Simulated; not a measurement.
# K3ScV2O8 — quadrupolar parameters

The cell is a Materials Project structure (computed, not necessarily an observed phase).

Space group P-3m1 (No. 164); a = 5.8339, c = 7.4869 Å, γ = 120.00°.

```csv
site,Wyckoff,site symmetry,x,y,z
K1,2d,3m.,0.3333,0.6667,0.6765
K3,1a,-3m.,0.0000,0.0000,0.0000
Sc,1b,-3m.,0.0000,0.0000,0.5000
V,2d,3m.,0.3333,0.6667,0.2462
O7,2d,3m.,0.3333,0.6667,0.0217
O9,6i,.m.,0.1696,0.8304,0.3302
```

One atom of each set is listed.

The numbers come from a DFT calculation (r2SCAN, plane waves and PAW, scalar-relativistic, 500 eV cutoff, Γ-centred 5×5×3 k-points, Fermi–Dirac smearing 0.02 eV).

V_zz is the principal component of the electric field gradient with the largest magnitude, η = (V_xx − V_yy)/V_zz and C_Q = eQV_zz/h.

³⁹K: I = 3/2, Q = 60.30 mb; 45Sc: I = 7/2, Q = -220.0 mb; ⁵¹V: I = 7/2, Q = -52.00 mb; O-17: I = 5/2, Q = -25.58 mb. Q values from Pyykkö, Mol. Phys. 116, 1328 (2018).

```tsv
site	atoms	first shell	V_xx, V_yy, V_zz (10²¹ V/m²)	η	C_Q (MHz)
K1	2	10 O at 2.58–3.08 Å	0.12, 0.12, -0.25	0.00	-0.358
K3	1	12 O at 3.01–3.37 Å	0.82, 0.82, -1.63	0.00	-2.38
Sc	1	6 O at 2.13 Å	0.38, 0.38, -0.76	0.00	4.03
V	2	4 O at 1.68–1.77 Å	1.50, 1.50, -2.99	0.00	3.76
O7	2	1 V at 1.68 Å; also 1 K at 2.58 Å	-0.41, -0.41, 0.81	0.00	-0.501
O9	6	1 V at 1.77 Å, 1 Sc at 2.13 Å, angle 164°; also 4 K at 2.92–3.08 Å	-0.35, -2.46, 2.81	0.75	-1.74
```

An axis of threefold or higher order runs through K1, K3, Sc, V and O7, so V_zz lies along it and η is zero.

At this cell the r2SCAN pressure is -6 GPa, so with r2SCAN the cell would shrink if it were relaxed. The entry's cell may itself be off. The largest force is 1.6 eV/Å, so the atoms aren't at the calculated equilibrium and relaxing them would move these values.

The run took 43 s of wall time (43 s of CPU time) and 1.1 GiB at its peak, on 1 thread of Arm Neoverse V1 (aarch64; 8 cores open to the job, memory cap 2.5 GiB, no GPU), a shared host with a load of 0.7 a core.
